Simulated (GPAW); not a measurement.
Crystal: SrFeO3.

```
Sr Fe O
1.0
     3.82881    0.00000    0.00000
     0.00000    3.82881    0.00000
     0.00000    0.00000    3.82881
Sr Fe O
1 1 3
Direct
  0.00000 0.00000 0.00000
  0.50000 0.50000 0.50000
  0.50000 0.50000 0.00000
  0.50000 0.00000 0.50000
  0.00000 0.50000 0.50000
```

The cell is a database's computed one.

Base run:

```yaml
Program: GPAW 26.7.0
Functional: PBE
Potentials_or_basis: GPAW PAW data sets (gpaw-data 1.2.1)
Cutoff: 800 eV
Basis: pw
k_mesh: 5 × 5 × 5
Occupations: fermi-dirac, width 0.05 eV
Spin: collinear spin, ferromagnetic start
Starting_moments: "[0.0, 3.0, 0.0, 0.0, 0.0] μB"
```

Its results: pressure 2.4 GPa; net moment 3.10 μB per cell; site moments Sr +0.01; Fe +2.62; O +0.08 μB.

Question: After a change of settings the same cell gave: pressure 1.0 GPa; net moment 3.80 μB per cell; site moments Sr +0.00; Fe +3.29; O +0.10 μB. Which change was it?
A. functional from PBE to revPBE; potentials or basis from GPAW PAW data sets (gpaw-data 1.2.1) to the program's PAW data sets (release 1.2.1) made for this functional
B. functional from PBE to r2SCAN
C. functional from PBE to PBEsol; potentials or basis from GPAW PAW data sets (gpaw-data 1.2.1) to PAW data sets generated in the run's folder for this functional
D. functional from PBE to BLYP; potentials or basis from GPAW PAW data sets (gpaw-data 1.2.1) to PAW data sets generated in the run's folder for this functional

Answer: B.

Caveats: a cell with one magnetic atom can't hold antiferromagnetic order, which such compounds often take; the PAW data sets were made with another functional, which shifts forces and pressure a little (some runs).

Cost: 7 timed runs behind this (inputs of 5 atoms) took 2.3 to 5.6 min of wall time each (median 2.4 min), on one thread of Arm Neoverse V2. Of these: LDA band structure, 2.3 min; PBE band structure, 2.3 min; PBEsol band structure, 2.4 min; revPBE band structure, 2.4 min; BLYP band structure, 2.7 min; r2SCAN band structure, 5.6 min. Each time covers all that its run computed. The hosts were shared with other jobs.
